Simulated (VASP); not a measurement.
A run of VASP 6.6.1 is set up as follows.

File INCAR:

```
SYSTEM = AlRh
ALGO     = Fast           ! electronic algorithm
EDIFF    = 1E-6           ! SCF threshold, eV
ENCUT    = 520            ! plane-wave cutoff, eV
GGA      = PE             ! functional
ISIF     = 2              ! what is computed and relaxed
ISMEAR   = 0              ! smearing method
IVDW     = 12             ! dispersion correction
LASPH    = .TRUE.         ! aspherical terms in the spheres
LCHARG   = .TRUE.         ! write CHGCAR
LELF     = .TRUE.         ! ELF
LREAL    = .FALSE.        ! projectors in reciprocal space
LVHAR    = .TRUE.       
LWAVE    = .FALSE.        ! write WAVECAR
NBANDS   = 16             ! bands
NELM     = 100            ! most SCF steps
PREC     = Accurate       ! precision mode
SIGMA    = 0.1            ! smearing width, eV
```

File KPOINTS:

```
k-points
0
G
  18 18 18
  0 0 0
```

The input POSCAR:

```
AlRh
1.0
    2.9683222050      0.0000000000      0.0000000000
    0.0000000000      2.9683222050      0.0000000000
    0.0000000000      0.0000000000      2.9683222050
Al Rh
1 1
Direct
    0.0000000000      0.0000000000      0.0000000000
    0.5000000000      0.5000000000      0.5000000000
```

Potentials or basis: VASP PAW PBE potentials, release 64 (Al, Rh_pv).

The run is started by

```bash
$ cat potpaw_PBE.64/Al/POTCAR potpaw_PBE.64/Rh_pv/POTCAR > POTCAR
$ mpirun -np 1 vasp_std > vasp.out
```

Question: What does it give for the pressure?

Answer: 0.0 GPa.

Question: Estimate the band gap on the k mesh.

Answer: None (metal or under the smearing width).

Question: Estimate the dispersion energy per atom.

Answer: -0.544 eV.

Caveat: pairwise dispersion overbinds metals, which lowers pressure and volume.

Timing: the PBE+D3(BJ) single point behind this (2 atoms in its input) took 46 s of wall time on one MPI rank of Intel Xeon Platinum 8559C (Emerald Rapids). The host was shared with other jobs, which can slow a run.
